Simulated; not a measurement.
# AlGaN2: the cost of one run

Computed with an electronic-structure code (DFT LDA, scalar-relativistic, plane waves, PAW, unless a step's input says otherwise).

## 1. Starting point

It takes space group P3m1 (No. 156, trigonal). The conventional cell has a = 3.145 Å, b = 3.145 Å, c = 5.097 Å, α = 90.00°, β = 90.00°, γ = 120.00°. Al (site symmetry 3m) is surrounded by 4 N at 1.89 to 1.90 Å. Ga (site symmetry 3m) has 4 N at 1.93 to 1.96 Å as nearest neighbours. Around N (site symmetry 3m) lie 3 Al at 1.90 Å and 1 Ga at 1.96 Å. N (site symmetry 3m) has 1 Al at 1.89 Å and 3 Ga at 1.93 Å as nearest neighbours.

Structure file:

```
CELL_PARAMETERS angstrom
3.14528 0.00000 0.00000
-1.57264 2.72389 0.00000
0.00000 0.00000 5.09689
ATOMIC_POSITIONS crystal
Al 0.00000 0.00000 0.99926
Ga 0.66667 0.33333 0.49717
N 0.66667 0.33333 0.11180
N 0.00000 0.00000 0.62816
```

It goes back to an entry of the Materials Project, which need not be the stable form.

No relaxation comes first: the listed cell is the starting point.

## 2. The reference cell

The reference gives a free energy of -4971.9035 eV, pressure -4.99 GPa, largest force 0.178 eV/Å and gap on the mesh 2.89 eV. It was computed beforehand with the settings of the runs below.

## 3. The scan: energy and stress against strain

The cell is strained by ε times the Voigt pattern (0, 0, 0, 0, 1, 0) (xx, yy, zz, yz, xz, xy; engineering shear), with fractional coordinates fixed (clamped ions). The stress on the pattern is the sum of the stress components weighted by it, tension positive.

## 4. At ε = -0.1500

The input, input.yaml:

```yaml
crystal:
  lattice:
    - [3.1452826441, 0.0, -0.2358961983]
    - [-1.572641322, 2.7238946719, 0.1179480992]
    - [-0.3822670298, 0.0, 5.09689373]
  atoms:
    - { symbol: Al, position: [0.0, 0.0, 0.99926377] }
    - { symbol: Ga, position: [0.6666666667, 0.3333333333, 0.49717421] }
    - { symbol: "N", position: [0.6666666667, 0.3333333333, 0.11180364] }
    - { symbol: "N", position: [0.0, 0.0, 0.62815839] }
basis:
  ecutwfc: 420
kpoints:
  mp_grid: { grid: [12, 12, 6] }
hamiltonian:
  xc: lda
scf:
  occupations: { method: gaussian, width: 0.05 }
output:
  forces: true
  stress: true
  eigenvalues: true
```

On the command line:

```sh
dft run input.yaml --threads 1 --pin off --max-ram 2560MiB --backend cpu --events-out ev --progress --plain --runs-dir out
```

**Question.** How long does this run take on 1 thread of AMD EPYC (Zen 3), shared host, and how much memory does it need?

About 86 s, with a peak of 0.61 GiB.
